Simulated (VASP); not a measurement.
InP, 4 atoms in the cell. It takes space group P6_3mc (No. 186, hexagonal). Conventional cell: a = 4.112 Å, b = 4.112 Å, c = 6.755 Å, α = 90.00°, β = 90.00°, γ = 120.00°. In (site symmetry 3m) is surrounded by 4 P at 2.52 to 2.53 Å. Around P (site symmetry 3m) lie 4 In at 2.52 to 2.53 Å. Measurements of this composition are mostly on another form, of space group No. 216.

| Property | Result |
| --- | --- |
| Program | VASP 6.6.1 |
| Task | Born charges and dielectric tensor |
| Functional | LDA |
| Potentials or basis | VASP PAW LDA potentials, release 64 (In_d, P) |
| Cutoff | 600 eV |
| k mesh | 6 × 6 × 2 |
| Occupations | gaussian, width 0.02 eV |
| Spin | no spin polarisation |
| Further INCAR settings | ALGO = Fast; EDIFF = 1e-08; IBRION = 8; NSW = 1 |

Potentials or basis: VASP PAW LDA potentials, release 64 (In_d, P).

Launch:

```console
$ cat potpaw_LDA.64/In_d/POTCAR potpaw_LDA.64/P/POTCAR > POTCAR
$ mpirun -np 1 vasp_std > vasp.out
```

Hardware: 1 thread of Intel(R) Xeon(R) Platinum 8488C (Sapphire Rapids) (shared host).

How long does it take, and how much memory?

Run time: 20 min on 1 thread of Intel(R) Xeon(R) Platinum 8488C (Sapphire Rapids), with other jobs on the host, peak memory 0.56 GiB. Counts: scf iterations 284, k points 26.
